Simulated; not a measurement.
MnV:

```
CELL_PARAMETERS angstrom
2.90000 0.00000 0.00000
0.00000 2.90000 0.00000
0.00000 0.00000 2.90000
ATOMIC_POSITIONS crystal
Mn 0.00000 0.00000 0.00000
V 0.50000 0.50000 0.50000
```

Alike in all runs: program unnamed; functional PBE; potentials or basis built-in PAW; cutoff 420 eV (not typed: the program's choice for these potentials); k mesh 8 × 8 × 8; occupations fermi-dirac, width 0.05 eV.

The same cell was started in several ways:

```tsv
start	free energy over the lowest (meV/atom)	net moment (μB)	site or absolute moments (μB)	gap
collinear spin, ferromagnetic start of up to 8 μB; fixed moment 12	9548.3	12.00	Mn +5.32; V +3.94	-
collinear spin, program default start; fixed moment 0	0.0	0.00	-	-
collinear spin, ferromagnetic start of up to 6 μB; fixed moment 9	3988.1	9.00	Mn +4.40; V +3.05	-
collinear spin, ferromagnetic start of up to 5 μB; fixed moment 7.5	2574.1	7.50	Mn +3.91; V +2.47	-
collinear spin, ferromagnetic start of up to 4 μB; fixed moment 6	1710.5	6.00	Mn +3.45; V +1.77	-
collinear spin, ferromagnetic start of up to 3 μB; fixed moment 4.5	1141.9	4.50	Mn +2.92; V +1.07	-
collinear spin, ferromagnetic start of up to 2 μB; fixed moment 3	670.8	3.00	Mn +2.36; V +0.39	-
collinear spin, ferromagnetic start of up to 1 μB; fixed moment 1.5	267.5	1.50	Mn +1.73; V -0.27	-
```

All polarised runs hold their moment fixed, so the table maps the energy against it. A still lower state may exist.

Caveats: the total moment is fixed, so each spin has its own Fermi level; the starting moments weren't kept (some runs).

Time and hardware: 8 timed runs behind this (PBE single point; inputs of 2 atoms) needed 1.3 to 2.2 s of wall time each (median 1.7 s), on 2 threads of Arm Neoverse V1. Launch command: `dft run input.yaml --threads 2 --pin off --max-ram 5632MiB --backend cpu --events-out ev --progress --plain --runs-dir out`. The hosts were shared, so the times are rough. The program was a development build.
